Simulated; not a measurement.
**Calculated gradients around a point defect for PbS with Te replacing S**

Defect: Te replacing S, neutral cell, 54 atoms; a supercell of PbS (rock salt type, Fm-3m) built from a COD entry (the entry's cell lengths or inner coordinates differ somewhat from later room-temperature determinations), with all atoms left at the host's positions.

```cif
data_TePb27S26
_symmetry_space_group_name_H-M 'Fm-3m'
_symmetry_Int_Tables_number 225
_cell_length_a 17.7945
_cell_length_b 17.7945
_cell_length_c 17.7945
_cell_angle_alpha 90.000
_cell_angle_beta 90.000
_cell_angle_gamma 90.000
loop_
_atom_site_label
_atom_site_type_symbol
_atom_site_symmetry_multiplicity
_atom_site_Wyckoff_symbol
_atom_site_fract_x
_atom_site_fract_y
_atom_site_fract_z
Pb1 Pb 32 f 0.3333 0.8333 0.8333
Pb2 Pb 24 e 0.5000 0.0000 0.8333
Pb6 Pb 48 h 0.8333 0.1667 0.0000
Pb27 Pb 4 a 0.0000 0.5000 0.5000
Te Te 4 b 0.5000 0.0000 0.0000
S29 S 48 i 0.6667 0.1667 0.0000
S32 S 32 f 0.8333 0.1667 0.1667
S42 S 24 e 0.0000 0.5000 0.3333
```

One atom of each set is listed; the run and its k-mesh use a cell of 54 atoms with edges of 12.58, 12.58, 12.58 Å.

All values are calculated (DFT, PBE, plane waves and PAW, scalar-relativistic, 420 eV cutoff, Γ-centred 2×2×2 k-points, Fermi–Dirac smearing 0.01 eV), not measured.

C_Q = eQV_zz/h, which is 24.18 MHz for Q = 1 b and V_zz = 10²¹ V/m²; η = (V_xx − V_yy)/V_zz.

Moments used: Q(33S) = -69.40 mb. A dash for C_Q marks nuclei without such a moment.

Q: List the sites by distance from the defect with their parameters.

A: The run is not spin-polarised.

```json
{"site": "Te", "atoms alike": "1", "distance (Å)": "0.00", "V_zz (10²¹ V/m²)": "0.00", "η": "–", "C_Q (MHz)": "–"}
{"site": "Pb2", "atoms alike": "6", "distance (Å)": "2.97", "V_zz (10²¹ V/m²)": "-12.22", "η": "0.00", "C_Q (MHz)": "–"}
{"site": "S29", "atoms alike": "12", "distance (Å)": "4.19", "V_zz (10²¹ V/m²)": "0.26", "η": "0.19", "C_Q (MHz)": "-0.440"}
{"site": "Pb1", "atoms alike": "8", "distance (Å)": "5.14", "V_zz (10²¹ V/m²)": "-0.052", "η": "0.00", "C_Q (MHz)": "–"}
{"site": "S42", "atoms alike": "6", "distance (Å)": "5.93", "V_zz (10²¹ V/m²)": "-0.29", "η": "0.00", "C_Q (MHz)": "0.486"}
{"site": "Pb6", "atoms alike": "12", "distance (Å)": "6.63", "V_zz (10²¹ V/m²)": "0.21", "η": "0.18", "C_Q (MHz)": "–"}
{"site": "S32", "atoms alike": "8", "distance (Å)": "7.26", "V_zz (10²¹ V/m²)": "-0.021", "η": "0.00", "C_Q (MHz)": "0.036"}
{"site": "Pb27", "atoms alike": "1", "distance (Å)": "8.90", "V_zz (10²¹ V/m²)": "0.00", "η": "–", "C_Q (MHz)": "–"}
```

In the pure host every site is cubic and has no gradient, so all of these come from the defect and its images; values under about 0.05 can also be numerical noise.

The impurity has 6 Pb at 2.97 Å.

The defect repeats with the cell of 54 atoms, so it feels its images. Pb6, S32 and Pb27 lie about as near to a second image as to the first, so V_zz and η there (zeros too) aren't those beside a lone defect. Spin–orbit coupling is left out, which by the program's warning shifts gradients at and beside heavy atoms such as Pb by some per cent, and by up to a factor of two. With a gap of 0.3 eV on this mesh, small gradients can still move by 0.1 × 10²¹ V/m² or more as the k-mesh gets denser. The neighbours have not yet relaxed around the defect (largest force 1.1 eV/Å), and relaxing can change the values around it severalfold.

Time and hardware: a run of the calculation behind this (54 atoms in its input) took 57 s of wall time on 4 threads of Arm Neoverse V2, with a peak memory of 6.4 GiB. The command was `dft run input.yaml --threads 4 --pin off --max-ram 8192MiB --backend cpu --events-out ev --progress --plain --runs-dir out`. The machine was shared, and the program was a development build.
